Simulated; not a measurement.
## How the vibrations of Mo change with volume

These are results of DFT PBE, scalar-relativistic, plane waves, PAW, not measurements. Plane waves to 420 eV; Γ-centred k mesh 20×20×20; Fermi-Dirac smearing of 0.15 eV. No spin polarisation. Phonons by linear response, acoustic sum rule imposed.

Relaxed structure:
```xyz
1
Lattice="-1.5807 1.5807 1.5807 1.5807 -1.5807 1.5807 1.5807 1.5807 -1.5807" Properties=species:S:1:pos:R:3 pbc="T T T"
Mo    0.0000    0.0000    0.0000
```

In a metal, frequencies depend on the k mesh and the smearing, soft modes most. Some empty bands missed the eigensolver's threshold.

Cells at 0.98 and 1.02 times the equilibrium volume were relaxed in shape and atoms as far as symmetry leaves them free; γ = −d ln ν / d ln V, modes matched by rank. Linear response on a 2×2×2 q mesh; q in fractions of the reciprocal vectors.

Question: Give the frequencies (cm⁻¹) at the three volumes and the mode Grüneisen parameters.

Answer:
```tsv
q	0.98 V	V	1.02 V	γ	degeneracy
0.00 0.00 -0.50	153	146	139	2.45	1
0.00 0.00 -0.50	193	189	186	0.93	1
0.00 0.00 -0.50	269	257	244	2.37	1
-0.50 -0.50 -0.50	181	171	162	2.73	3
```

Question: What pressures hold the two strained cells, and what bulk modulus follows?

Answer: 5.45 GPa at 0.98 V and -4.91 GPa at 1.02 V, so B = −dP/d ln V ≈ 259 GPa.

Cost: 6 runs of about 2.9 core-minutes in all, on Intel Xeon Platinum 8488C (Sapphire Rapids) (shared hosts).